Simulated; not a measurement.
FeCo₃ at several levels of theory

One geometry, relaxed with PBE, and single points on it; plane waves with PAW potentials, scalar-relativistic unless the row names spin-orbit coupling. Collinear spin, ending at 7.4 μB a primitive cell. Meshes are on the primitive cell of 4 atoms. Gaps are the least over mesh and band path; pressure is positive in compression. Smearing is Gaussian, 0.10 eV.

```xyz
4
Lattice="2.4978 0.0000 0.0000 0.0000 2.4978 0.0000 0.0000 0.0000 7.1432" Properties=species:S:1:pos:R:3 pbc="T T T"
Fe    0.0000    0.0000    0.0000
Co    1.2489    1.2489    5.3041
Co    0.0000    0.0000    3.5716
Co    1.2489    1.2489    1.8391
```

```json
{"level": "PBE", "cutoff (eV)": "420", "k mesh": "16×16×6", "gap (eV)": "0", "pressure (GPa)": "0.0", "largest moment (μB)": "2.56", "rough cost with bands (core-min)": "2.4"}
```

Problem. What does LDA give on the same cell?

Solution.
| level | cutoff (eV) | k mesh | gap (eV) | pressure (GPa) | largest moment (μB) | rough cost with bands (core-min) |
| --- | --- | --- | --- | --- | --- | --- |
| LDA | 420 | 16×16×6 | 0 | -18.0 | 2.46 | 3 |

Only parallel moments were tried here.

Hardware for the timed runs behind this: one thread of Arm Neoverse V2. The hosts were shared, and the program was a development build.
